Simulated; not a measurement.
HfTc, DFT, PBEsol, all-electron PAW with datasets made for the crystal, scalar-relativistic, run on 1 thread of Intel(R) Xeon(R) Platinum 8488C (Sapphire Rapids) on a shared host.

The cell comes from COD entry 1523439, which wasn't checked; take it as a given geometry. The listed cell was then made from it by scaling, straining or moving an atom.

Command: `dft run input.yaml --threads 1 --pin off --max-ram 3072MiB --backend cpu --events-out ev --progress --plain --runs-dir out`

```yaml
crystal:
  lattice:
    - [3.27, -0.0327, -0.0327]
    - [-0.0327, 3.27, -0.0327]
    - [-0.0327, -0.0327, 3.27]
  atoms:
    - { symbol: Hf, position: [0.0, 0.0, 0.0] }
    - { symbol: Tc, position: [0.5, 0.5, 0.5] }
kpoints:
  mp_grid: { grid: [13, 13, 13] }
scf:
  occupations: { method: fermi_dirac, width: 0.05 }
hamiltonian:
  xc: pbesol
  pseudopotentials: { kind: all_electron, datasets: crystal }
output:
  forces: true
  stress: true
  eigenvalues: true
  efg: { contact_densities: true }
```

Q: How large is the problem that the program sets up?

A: 231 irreducible k-points, 611 plane waves at Γ, 28 bands.

Q: About how long does it take, and how much memory does it use?

A: 50 s of wall time for 11 SCF iterations, with a peak of 1.1 GiB. Times on shared machines scatter by tens of per cent.

Q: And the same cell and mesh by PAW (frozen-core files), asked for forces, stress, eigenvalues, efg, on the same hardware?

A: 13 s, peak memory 0.57 GiB.
